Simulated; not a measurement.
## Tl2S under changes of volume

One of the cells (28.710 Å³/atom); the others are scaled copies at fixed shape and fractional positions:

```
Tl S
1.0
     4.05000    0.00000    0.00000
    -2.02500    3.50740    0.00000
     0.00000    0.00000    6.06333
Tl S
2 1
Cartesian
  2.0250 1.1691 1.6626
  0.0000 2.3383 4.4008
  0.0000 0.0000 0.0000
```

The cell comes from a database or a generator and needn't be the stable form of this composition.

```yaml
Program: an electronic-structure code
Functional: PBE
Potentials_or_basis: all-electron LAPW, scalar-relativistic
Cutoff: 191 eV (chosen from the basis error)
Basis_error_allowed: 0.001 eV/atom
k_mesh: 8 × 8 × 5
Occupations: fermi-dirac, width 0.05 eV
Spin: no spin polarisation
```

```csv
volume (Å³/atom),energy over the lowest point (meV/atom),pressure (GPa),largest force (eV/Å)
26.987,80.66,6.6,0.485
27.561,59.09,5.5,0.372
28.136,?,?,?
28.710,26.77,3.6,0.158
29.284,15.15,2.8,0.062
29.858,6.29,2.1,0.025
30.432,0.00,1.4,0.105
```

**Question.** What does the run at 28.136 Å³/atom give?

**Answer.** Energy over the lowest point 41.31 meV/atom; pressure 4.5 GPa; largest force 0.263 eV/Å.

Worked out: A Birch-Murnaghan fit of order 3 (a polynomial in V^(-2/3)) to the other rows has no minimum within the range. It gives 41.25 meV/atom at 28.136 Å³/atom, against the run's 41.31, and -dE/dV = 4.5 GPa, against 4.5.

Energies are extrapolated to zero smearing.

Time and hardware: 7 timed runs behind this (PBE single point; inputs of 3 atoms) took 14 to 16 s of wall time each (median 16 s), on 2 threads of Arm Neoverse V1. Launch command: `dft run input.yaml --threads 2 --pin off --max-ram 6144MiB --backend cpu --events-out ev --progress --plain --runs-dir out`. The hosts were shared with other jobs. The program was a development build.
